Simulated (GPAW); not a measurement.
Runs of GPAW 26.7.0 on InTe. Symmetry: Fm-3m, No. 225, cubic system. The conventional cell has a = 6.160 Å, b = 6.160 Å, c = 6.160 Å, α = 90.00°, β = 90.00°, γ = 90.00°. Around Te (site symmetry m-3m) lie 6 In at 3.08 Å. In (site symmetry m-3m) is surrounded by 6 Te at 3.08 Å. 

```csv
task,level,potentials or basis,k mesh,cutoff (eV),smearing,maxiter,eigensolver,fermi k mesh,convergence,k mesh for the DOS,other keys,gap on the mesh (eV),pressure (GPa)
electron localisation function,revPBE,"the program's PAW data sets (release 1.2.1) made for this functional, pw",5 × 5 × 5,510,fermi-dirac 0.01 eV,150,davidson niter=2,-,-,-,-,none,3.0
Fermi surface,revPBE+D3(BJ),"the program's PAW data sets (release 1.2.1) made for this functional, pw",5 × 5 × 5,510,fermi-dirac 0.01 eV,60,davidson niter=2,8 × 8 × 8,-,-,"several, not listed",none,(a)
single point,PBE,"GPAW PAW data sets (gpaw-data 1.2.1), pw",6 × 6 × 6,450,fermi-dirac 0.05 eV,120,-,-,default,-,-,none,1.5
density of states,WC,"PAW data sets generated in the run's folder for this functional, pw",5 × 5 × 5,510,fermi-dirac 0.01 eV,150,-,-,-,7 × 7 × 7,-,none,-1.1
```

Alike in all rows: no spin polarisation; cell as given.

Estimate the missing entries.

(a) -1.2.

Caveats: the cutoff is short for stress and forces, so pressures can be off by a GPa or more; pairwise dispersion overbinds metals, which lowers pressure and volume (some runs).

A k mesh can miss the band edges, and the runs leave out spin-orbit coupling on In, Te.

A gap of «none» marks a metal or a gap under the smearing width.

Run times: 4 timed runs behind this needed 6.6 to 17 s of wall time each, on one thread of Arm Neoverse V1 or Intel Xeon Platinum 8375C (Ice Lake). Of these: PBE single point, 8.9 s. The hosts were shared with other jobs.
